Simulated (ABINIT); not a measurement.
The system is HgS.

```xyz
2
Lattice="0.0000 2.9259 2.9259 2.9259 0.0000 2.9259 2.9259 2.9259 0.0000" Properties=species:S:1:pos:R:3 pbc="T T T"
Hg    0.0000    0.0000    0.0000
S     4.3888    4.3888    4.3888
```

Measurements of this composition are mostly on another form, of space group No. 152.

Base run:

| Quantity | Value |
| --- | --- |
| Program | ABINIT 10.8.3 (patched build) |
| Functional | revPBE |
| Potentials or basis | PseudoDojo NC SR PBE v0.4.1 standard |
| Cutoff | 898 eV |
| k mesh | 8 × 8 × 8 |
| Occupations | fermi-dirac, width 0.05 eV |
| Spin | no spin polarisation |

Its results: band gap on the k mesh none (metal or under the smearing width); pressure 5.7 GPa.

Q: After a change of settings the same cell gave: band gap on the k mesh none (metal or under the smearing width); pressure 8.5 GPa. Which change was it?
A. functional from revPBE to SOGGA; potentials or basis from PseudoDojo NC SR PBE v0.4.1 standard to JTH PAW PBE v2.0; cutoff from 898 eV to 544 eV; valence electrons from 26 to 18
B. functional from revPBE to RPBE; potentials or basis from PseudoDojo NC SR PBE v0.4.1 standard to JTH PAW PBE v2.0; cutoff from 898 eV to 544 eV; valence electrons from 26 to 18
C. functional from revPBE to BP86; potentials or basis from PseudoDojo NC SR PBE v0.4.1 standard to JTH PAW PBE v2.0; cutoff from 898 eV to 544 eV; valence electrons from 26 to 18
D. functional from revPBE to BLYP

A: D.

Caveats: the potentials were made for another functional, which shifts forces and pressure; spin-orbit coupling is left out, which moves the levels of the heavy elements.

Runs at the PBE level aren't shown here.

Timing: 8 timed runs behind this (inputs of 2 atoms) took 1.8 to 4.6 min of wall time each (median 3.2 min), on one thread of Arm Neoverse V1. Of these: SOGGA band structure, 1.8 min; RPBE band structure, 1.9 min; BP86 band structure, 2.4 min; BLYP band structure, 3.6 min; revPBE band structure, 4.6 min. Launch command: `abinit run.abi > log 2>&1`. This isn't a like-for-like benchmark. The hosts were shared with other jobs.
